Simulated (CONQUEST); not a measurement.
Runs of CONQUEST 1.3 on BaPPt. It takes space group P2_13 (No. 198, cubic). The conventional cell has a = 6.587 Å, b = 6.587 Å, c = 6.587 Å, α = 90.00°, β = 90.00°, γ = 90.00°. Pt (site symmetry 3) is surrounded by 3 P at 2.37 Å. Around Ba (site symmetry 3) lie 4 P at 3.15 to 3.30 Å and 4 Pt at 3.30 to 3.50 Å. P (site symmetry 3) has 3 Pt at 2.37 Å as nearest neighbours. The cell comes from a database or a generator and needn't be the stable form of this composition.

```csv
level,potentials or basis,cell,gap on the mesh (eV),pressure (GPa),largest force (eV/Å)
PBE,"PseudoDojo NC PBE, DZP, grid cutoff 120 Ha",as given,none,2.6,(a)
PBEsol,"PseudoDojo NC PBEsol, DZP, grid cutoff 120 Ha","atoms moved at random, drawn with an rms of 0.05 Å",none,-1.0,0.64
PBEsol,"PseudoDojo NC PBEsol, DZP, grid cutoff 120 Ha",as given,none,-1.1,0.06
PBE,"PseudoDojo NC PBE, DZP, grid cutoff 120 Ha","atoms moved at random, drawn with an rms of 0.05 Å",none,2.7,0.67
```

Alike in all rows: task single point; no spin polarisation; k mesh 4 × 4 × 4; smearing fermi-dirac 0.05 eV.

Fill in the values left out.

(a) 0.14.

Caveats: the basis of atomic orbitals isn't converged, which shifts pressures, moduli and gaps.

A k mesh can miss the band edges, and the runs leave out spin-orbit coupling on Ba, Pt.

A gap of «none» marks a metal or a gap under the smearing width.

Wall-clock times: PBE single point (2 runs), 3.5 to 4.5 min each on one thread of AMD EPYC 9B14 (Zen 4); PBEsol single point (2 runs), 3.8 to 5.4 min each on one thread of Intel Xeon Platinum 8375C (Ice Lake). Launch command: `OMP_NUM_THREADS=1 Conquest`. Each time covers all that its run computed. The hosts were shared with other jobs, which can slow a run.
